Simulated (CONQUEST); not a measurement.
# MgO2 (Pa-3) in CONQUEST: notebook

Runs on MgO2. Level: PBE. Tasks: single point.

All numbers are computed with CONQUEST 1.3; they aren't measurements. Logs are shortened: lines on timing, memory, paths and dates and some standing lists are left out, and cuts for length are marked.

## (1) The undisturbed crystal

Symmetry: Pa-3, No. 205, cubic system. Conventional cell: a = 4.829 Å, b = 4.829 Å, c = 4.829 Å, α = 90.00°, β = 90.00°, γ = 90.00°. Mg (site symmetry -3) is surrounded by 6 O at 2.07 Å. O (site symmetry 3) is surrounded by 1 O at 1.50 Å.

The cell is a database's computed one.

## (2) Single point, PBE (atoms moved at random, drawn with an rms of 0.05 Å)

File Conquest_input:

```
IO.Title MgO2
IO.Coordinates coords.dat
IO.FractionalAtomicCoords T
IO.Iprint 2
IO.Iprint_init 1
General.NumberOfSpecies 2
General.PseudopotentialType hamann
AtomMove.TypeOfRun static
AtomMove.FullStress T
Grid.GridCutoff 150
DM.SolutionMethod diagon
Diag.MPMesh T
Diag.GammaCentred T
Diag.MPMeshX 5
Diag.MPMeshY 5
Diag.MPMeshZ 5
Diag.kT 0.00183747
minE.SCTolerance 1e-6
SC.MaxIters 100
IO.AtomChargeOutput T
%block ChemicalSpeciesLabel
1 24.310 Mg
2 16.000 O
%endblock
```

File coords.dat:

```
    9.1247551303     0.0000000000     0.0000000000
    0.0000000000     9.1247551303     0.0000000000
    0.0000000000     0.0000000000     9.1247551303
12
  0.9911120000   0.9908970000   0.0045910000 1 T T T
  0.4992140000   0.9905480000   0.5024220000 1 T T T
  0.9964610000   0.4924240000   0.5027640000 1 T T T
  0.4973840000   0.5035400000   0.9953270000 1 T T T
  0.0816890000   0.9026510000   0.4067160000 2 T T T
  0.5871860000   0.0884660000   0.0956370000 2 T T T
  0.9150870000   0.5874900000   0.9088970000 2 T T T
  0.3984520000   0.4109480000   0.5746480000 2 T T T
  0.5978840000   0.5949910000   0.4134740000 2 T T T
  0.0981600000   0.4235650000   0.0916760000 2 T T T
  0.4180610000   0.9024110000   0.9088120000 2 T T T
  0.9065980000   0.0845860000   0.5871730000 2 T T T
```

Potentials or basis: PseudoDojo NC PBE, DZ, grid cutoff 150 Ha.

Launch:

```
Conquest
```

Standard output:

```text
Simulation cell dimensions:     9.1248 a0 x     9.1248 a0 x     9.1248 a0

      Atomic coordinates (a0)
         Atom         X         Y         Z  Species
            1    9.0437    9.0417    0.0419        1
            2    4.5552    9.0385    4.5845        1
            3    9.0925    4.4932    4.5876        1
            4    4.5385    4.5947    9.0821        1
            5    0.7454    8.2365    3.7112        2
            6    5.3579    0.8072    0.8727        2
            7    8.3499    5.3607    8.2935        2
            8    3.6358    3.7498    5.2435        2
            9    5.4555    5.4291    3.7728        2
           10    0.8957    3.8649    0.8365        2
           11    3.8147    8.2343    8.2927        2
           12    8.2725    0.7718    5.3578        2

         Monkhorst-Pack mesh:   5 x   5 x   5 gamma-centred
        This calculation includes non-local pseudopotentials,
         with a maximum core radius of      9.03060065

    Job title: MgO2
    Job to be run: static calculation

[... 5 lines left out ...]
      Using Fermi-Dirac smearing

    Integration grid size:     60 x   60 x   60

    Integration grid spacing:  0.152 a0 x 0.152 a0 x 0.152 a0

    Number of species:  2
    --------------------------------------------------------
    |   #  mass (au)  Charge (e)  SF Rad (a0)  NSF  Label  |
    --------------------------------------------------------
    |   1     24.310      10.000        9.277    6  Mg     |
    |   2     16.000       6.000        5.171    8  O      |
    --------------------------------------------------------
          SCF tolerance:                 0.00000100
          SCF iterations:               100

    The functional used will be GGA PBE96

           radial cut-off to be used is taken to be max PAO cut-off radius for this species:    9.030601

           greatest ang. mom. for making density from PAOs:  1

           radial cut-off to be used is taken to be max PAO cut-off radius for this species:    4.914330

           greatest ang. mom. for making density from PAOs:  1
    Minimum blocs/proc is     3375. Maximum blocs/proc is     3375
    set_atom_dens: In set_atomic_density, electrons :      88.000000000000
 matrix_size & matrix_size_padH =           88          88

    Screened ion int: energy:    -284.927946765885 Ha

    new_SC_potl: Starting.  Tolerance:  0.10000E-05

    PulayMixSC: Starting Pulay mixing, A_up =  0.500 A_dn =  0.500
    PulayMixSC: Spin non-polarised calculation.
          Harris-Foulkes Energy            :      -369.976460556249890 Ha
          (TS=0 as O(N) or entropic contribution is negligible)
          DFT Total Energy                 :      -369.639840117237839 Ha
          Total number of electrons        :        88.000000000000171
    PulayMixSC: Pulay iteration     1 residual:              0.56262E-02
          Harris-Foulkes Energy            :      -369.792966714365207 Ha
          (TS=0 as O(N) or entropic contribution is negligible)
          DFT Total Energy                 :      -369.773432043662865 Ha
          Total number of electrons        :        88.000008265567899
    PulayMixSC: Pulay iteration     2 residual:              0.21238E-02
          Harris-Foulkes Energy            :      -369.778523407901389 Ha
          (TS=0 as O(N) or entropic contribution is negligible)
          DFT Total Energy                 :      -369.776543657242883 Ha
          Total number of electrons        :        88.000013757109883
    PulayMixSC: Pulay iteration     3 residual:              0.81605E-03
          Harris-Foulkes Energy            :      -369.777065193989927 Ha
          (TS=0 as O(N) or entropic contribution is negligible)
          DFT Total Energy                 :      -369.776578352596403 Ha
          Total number of electrons        :        88.000017173077723
    PulayMixSC: Pulay iteration     4 residual:              0.16309E-03
          Harris-Foulkes Energy            :      -369.776999976591583 Ha
          (TS=0 as O(N) or entropic contribution is negligible)
          DFT Total Energy                 :      -369.776681915573590 Ha
          Total number of electrons        :        88.000017467099937
    PulayMixSC: Pulay iteration     5 residual:              0.11068E-03
          Harris-Foulkes Energy            :      -369.776918263022424 Ha
          (TS=0 as O(N) or entropic contribution is negligible)
          DFT Total Energy                 :      -369.776918113653380 Ha
          Total number of electrons        :        88.000017643349693
    PulayMixSC: Pulay iteration     6 residual:              0.57020E-05
          Harris-Foulkes Energy            :      -369.776918338381620 Ha
          (TS=0 as O(N) or entropic contribution is negligible)
          DFT Total Energy                 :      -369.776918206905862 Ha
          Total number of electrons        :        88.000017680940985
    PulayMixSC: Pulay iteration     7 residual:              0.32942E-05
          Harris-Foulkes Energy            :      -369.776918332844275 Ha
          (TS=0 as O(N) or entropic contribution is negligible)
          DFT Total Energy                 :      -369.776918293089807 Ha
          Total number of electrons        :        88.000017695425441
    PulayMixSC: Pulay iteration     8 residual:              0.18525E-05
          Harris-Foulkes Energy            :      -369.776918334583740 Ha
          (TS=0 as O(N) or entropic contribution is negligible)
          DFT Total Energy                 :      -369.776918328873876 Ha
          Total number of electrons        :        88.000017712407626
    PulayMixSC: Pulay iteration     9 residual:              0.54526E-06
    PulayMixSC: Reached SCF tolerance of  0.54526E-06 after      9 iterations
      | Number of electrons      =        88.000018
      |* band energy as 2Tr[K.H] =       -97.295990900304901 Ha
      |  screened ion-ion energy =      -284.927946765885167 Ha
      |  Ha correction           =        -1.035028575838461 Ha
      |  XC correction           =        13.482035690967622 Ha
      |* Harris-Foulkes energy   =      -369.776918334583740 Ha
      |* DFT total energy        =      -369.776918328873876 Ha
      |  estimated accuracy      =        -0.000000005709865 Ha

    force: Forces on atoms (Ha/a0)
    force:  Atom   X              Y              Z
    force:     1   0.0118660479   0.0110281774  -0.0018678364
    force:     2  -0.0081944158   0.0138984322   0.0012694973
    force:     3  -0.0053102393   0.0014639974  -0.0006376051
    force:     4   0.0019839495  -0.0030751766  -0.0035168803
    force:     5   0.0188783061  -0.0126864800  -0.0096174535
    force:     6   0.0113268493   0.0133346774   0.0057526271
    force:     7  -0.0261586218   0.0168128211  -0.0205160441
    force:     8   0.0049220525  -0.0128584716   0.0207996688
    force:     9   0.0011187497  -0.0003249616  -0.0147586216
    force:    10   0.0118504553  -0.0333614195   0.0179883813
    force:    11  -0.0207847903  -0.0014215395  -0.0092212979
    force:    12  -0.0122237338   0.0162245181   0.0193383925

    force: Maximum force :        0.03336142(Ha/a0) on atom        10 in y direction
    force: Force Residual:        0.02353241 Ha/a0
    force: Total stress:         -7.98088394     1.84095807    -0.50895170 GPa
                             1.84095807    -7.73290251     0.96099623
                            -0.50895170     0.96099623    -7.12210782
    force: Average pressure:      7.61196476 GPa

    force: Finished force
    get_E_and_F: Change in energy during last step of electronic optimisation: -0.17395E-08

    BIBLIOGRAPHY: Please consider citing the following references in the conquest.bib file

    CONQUEST:         Bowler2002pt, Miyazaki2004, Nakata2020
    Basis:            Bowler2019
    DM:               Bowler:2006xr
    Pseudopotentials: Hamann2013, Bowler2019
    XC functional:    Perdew1996
```

It took 75 s on 1 thread of Intel Xeon 6975P-C (Granite Rapids), shared host; peak memory 1.3 GiB.

Results:

```
Pressure               : 7.6 GPa
Band gap on the k mesh : 3.55 eV, indirect (least direct gap 3.66 eV)
Mulliken charges       : Mg +1.68, +1.69; O -0.84, -0.86, -0.85, -0.82 e
```

Caveat: the atomic basis is small; Mulliken charges move with the basis; the real-space grid is too coarse here: the forces don't sum to zero and aren't listed, and the energy moves when atoms move against the grid; an odd mesh through Γ misses points on the zone boundary, where band edges often lie; the basis of atomic orbitals isn't converged, which shifts pressures, moduli and gaps.

## (3) Single point, PBE (atoms moved at random, drawn with an rms of 0.05 Å)

Conquest_input is that of step 2.

coords.dat is that of step 2.

Potentials or basis: PseudoDojo NC PBE, SZP, grid cutoff 150 Ha.

Launch:

```
Conquest
```

Run time: 1.7 min. Hardware: 1 thread of Intel Xeon 6975P-C (Granite Rapids), shared host; peak memory 1.6 GiB.

The run converged. Its results:

- Pressure: 14.2 GPa
- Band gap on the k mesh: 3.42 eV, indirect (least direct gap 3.53 eV)
- Mulliken charges: Mg +1.00, +1.01; O -0.50, -0.51 e

Stress tensor (GPa, compression positive):
```
14.60 -1.95  0.29
-1.95 14.29 -1.29
 0.29 -1.29 13.81
```

Levels at points of the mesh, in eV from the valence-band top:
| k point | band 41 | band 42 | band 43 | band 44 | band 45 | band 46 | band 47 | band 48 |
| --- | --- | --- | --- | --- | --- | --- | --- | --- |
| (0.00, 0.00, 0.00) | -0.48 | -0.42 | -0.04 | 0.00 | 3.97 | 4.06 | 4.31 | 4.68 |

Caveat: the atomic basis is small; Mulliken charges move with the basis; the real-space grid is too coarse here: the forces don't sum to zero and aren't listed, and the energy moves when atoms move against the grid; an odd mesh through Γ misses points on the zone boundary, where band edges often lie; the basis of atomic orbitals isn't converged, which shifts pressures, moduli and gaps.
